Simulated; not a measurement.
## An input for YAs

```yaml
crystal:
  lattice:
    - [0.0, 2.893, 2.893]
    - [2.893, 0.0, 2.893]
    - [2.893, 2.893, 0.0]
  atoms:
    - { symbol: "Y", position: [0.0, 0.0, 0.0] }
    - { symbol: As, position: [0.5, 0.5, 0.5] }
kpoints:
  mp_grid: { grid: [8, 8, 8] }
scf:
  occupations: { method: fermi_dirac, width: 0.3 }
  n_extra_bands: 0
  max_iter: 100
hamiltonian:
  xc: pbe
  pseudopotentials: { kind: paw }
output:
  forces: true
  stress: true
  populations: true
  efg: { quadrupole_moments_barn: { As: 0.311 }, contact_densities: true }
```

```sh
dft run input.yaml --threads 1 --pin off --max-ram 2560MiB --backend cpu --events-out ev --progress --plain --runs-dir out
```

Q: Does this calculation finish, and if not, why?

A: The program refused the input. The input holds no extra empty bands under a smearing of 0.3 eV. The program says:

```
Error: inconsistent input (scf.n_extra_bands, scf.occupations.method): n_bands = 13 leaves no empty band above the 13 bands per channel that the deck's 26 electrons occupy, and the occupations search for the Fermi level (a smearing at a finite width, or tetrahedra): a level found among occupied bands alone can fill a metal as an insulator; raise scf.n_extra_bands until at least 14 bands are solved (omitted, it auto-derives to 19) (see scf.n_extra_bands in the input reference)
```

Against a sound input the change was `scf.n_extra_bands`: not typed → 0; `scf.occupations`: {method: fermi_dirac, width: 0.05} → {method: fermi_dirac, width: 0.3}; `scf.max_iter`: not typed → 100.
